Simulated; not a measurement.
**ScAl2 under pressure: fit and missing row**

ScAl2, Fd-3m, a = 7.587 Å. The structure is a Materials Project entry; whether it is the stable form wasn't checked. The program: PBE, PAW, 420 eV, Γ-centred 8×8×8 mesh on 6 atoms, Gaussian smearing 0.10 eV; no spin polarisation. Cell and atoms are relaxed at each pressure, and no other structure is tried, so the rows at high pressure may lie past a change of phase.

```tsv
V (Å³/atom)	P (GPa)
?	89.96
13.364	49.98
14.999	25.00
16.305	12.00
17.437	4.06
17.984	1.04
18.194	0.00
18.417	-1.04
```

Question: Take V0 = 18.194 Å³/atom, fit the third-order Birch–Murnaghan form to the other rows, and predict the missing volume.

Answer: With the Eulerian strain f = ½[(V0/V)^(2/3) − 1] and y = P/[3f(1 + 2f)^(5/2)], the form is the line y = B0 + 1.5 B0 (B0′ − 4) f. Rows (f, y): 0.11418, 87.3; 0.06870, 87.9; 0.03791, 87.9; 0.01437, 87.7; 0.00388, 87.6; -0.00404, 87.6. Means f = 0.03917, y = 87.667; Σ(Δf)² = 0.01023, ΣΔfΔy = -0.01650; the slope is their ratio. y = 87.73 − 1.613 f GPa, so B0 = 87.7 GPa and B0′ = 4 + 2 × (-1.613)/(3 × 87.73) = 3.99. P = 89.96 GPa is met at f = 0.16688 (y = 87.46), so V = V0 (1 + 2f)^(−3/2) = 11.812 Å³/atom. The run gave 11.767 Å³/atom, so the fit is 0.045 Å³/atom too high, 0.68 % of the span of the series, against an rms of 0.005 Å³/atom on the fitted rows. The row lies outside the fitted range. The points of y bend away from a line: a fourth-order term fitted to them gives P = 89.82 GPa at this row's volume (the line 91.44, the run 89.96).

The mesh isn't the same in all rows (8×8×8, 10×10×10).

Run times: 8 of the runs behind this (inputs of 6 atoms) needed 3.2 to 21 s of wall time each (median 6.7 s), on one thread of AMD EPYC 9R45 (Zen 5) or Arm Neoverse V1. For example: PBE cell relaxation, 21 s. Launch command: `dft run input.yaml --threads 1 --pin off --max-ram 2560MiB --backend cpu --events-out ev --progress --plain --runs-dir out`. The hosts were shared, so the times are rough. The program was a development build.
